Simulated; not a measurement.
A plane-wave DFT run (scalar-relativistic PAW potentials unless the input names others): input and command.

```yaml
crystal:
  lattice:
    - [0.0, 2.73125, 2.73125]
    - [2.73125, 0.0, 2.73125]
    - [2.73125, 2.73125, 0.0]
  atoms:
    - { symbol: Ca, position: [0.0, 0.0, 0.0] }
    - { symbol: F, position: [0.1950800915, 0.1950800915, 0.3049199085] }
    - { symbol: F, position: [0.6950800915, 0.6950800915, 0.8049199085] }
basis:
  ecutwfc: 420
kpoints:
  mp_grid: { grid: [8, 8, 8] }
hamiltonian:
  xc: lda
scf:
  occupationss: { method: gaussian, width: 0.05 }
  max_iter: 50
output:
  forces: true
  eigenvalues: true
  stress: true
```

```bash
dft run input.yaml --threads 1 --pin off --max-ram 1228MiB --backend cpu --events-out ev --progress --plain --runs-dir out
```

Question: What is wrong with this input?

Answer: The program refuses it, because of a misspelt key (the key scf.occupations typed as occupationss). With the key spelt rightly it is accepted.

Abridged log:
```
Error: YAML parse error: error: line 17 column 3: unknown field `occupationss`, expected one of max_iter, algorithm, n_extra_bands, self_checks, convergence, lower_state_search, omitted_lower_state_checks, lower_solution_reach, mixing, occupations, eigensolver, initial_density, exx
  --> <input>:17:3
   |
15 |   xc: lda
16 | scf:
17 |   occupationss: { method: gaussian, width: 0.05 }
   |   ^ unknown field `occupationss`, expected one of max_iter, algorithm, n_extra_bands, self_checks, convergence, lower_state_search, omitted_lower_state_checks, lower_solution_reach, mixing, occupations, eigensolver, initial_density, exx
18 |   max_iter: 50
19 | output:
   |
```